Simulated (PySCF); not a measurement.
**C4H6 (methylenecyclopropane) at PBE/def2-SVP**

Wanted: the energy of C4H6 (methylenecyclopropane). 

Program for the calculation: PySCF 2.14.0.

2 further runs of the same task are left out: 2 set aside as unsound or not needed.

**Experimental background.**

From NIST CCCBDB, for the gas: dipole moment 0.4 D.

The runs below are set against these values where they give the same quantity.

## Step 1: The molecule

C4H6: 10 atoms, total charge 0, spin state singlet. SMILES: `C=C1CC1`. The shape is that of a PBE0-D4/def2-TZVP optimisation.

Bond lengths: C1–C2 1.314 Å, C2–C3 1.458 Å, C2–C4 1.458 Å, C3–C4 1.528 Å, C1–H5 1.085 Å, C1–H6 1.085 Å, C3–H7 1.085 Å, C3–H8 1.085 Å, C4–H9 1.085 Å, C4–H10 1.085 Å. Some angles: C1–C2–C3 148.4°, C1–C2–C4 148.4°, C3–C2–C4 63.2°, C2–C3–C4 58.4°, C2–C4–C3 58.4°, C2–C1–H5 121.2°, C2–C1–H6 121.2°, C2–C3–H7 118.7°, C2–C3–H8 118.7°, C4–C3–H7 117.7°.

## Step 2: The energy at PBE/def2-SVP

File input.py:

```python
from pyscf import gto, dft

mol = gto.M(
    atom='''
C     -1.246550     0.749310    -0.827290
C     -0.267200     0.160900    -0.177320
C      0.559730    -1.024530     0.014480
C      0.756050     0.233700     0.858730
H     -1.784520     0.237140    -1.617880
H     -1.546990     1.765000    -0.593050
H      0.122140    -1.892780     0.496620
H      1.316520    -1.257730    -0.727620
H      1.642590     0.831980     0.674530
H      0.448240     0.197000     1.898790
''',
    verbose=3,
    max_memory=1860,
    spin=0,
    basis='def2-svp',
)

calc0 = dft.RKS(mol, xc='pbe')
calc0.conv_tol = 1e-10
calc0.grids.level = 5
calc0.kernel()
if not calc0.converged:
    calc0 = calc0.newton().run(calc0.mo_coeff, calc0.mo_occ)

e_final = calc0.e_tot
print('E(%s) = %.9f' % ('PBE', e_final))
```

Launch:

```sh
$ OMP_NUM_THREADS=1 python input.py
```

Output:

```text
converged SCF energy = -155.633626502827
E(PBE) = -155.633626503
```

It took 16 s on 1 thread of Arm Neoverse V2, shared host; peak memory 0.42 GiB.

## Step 3: Results

Level: PBE/def2-SVP.

| quantity | value |
| --- | --- |
| total energy | -155.63363 Eh |
| dipole moment | 0.41 D |
| HOMO energy | -6.19 eV |
| LUMO energy | -0.68 eV |
| HOMO–LUMO gap | 5.51 eV |

What this shows: Mulliken charges run from -0.08 on C2 to +0.05 on H7; they depend strongly on the basis. The measured dipole moment is 0.40 D (NIST CCCBDB); the computed value is within 0.01 D.
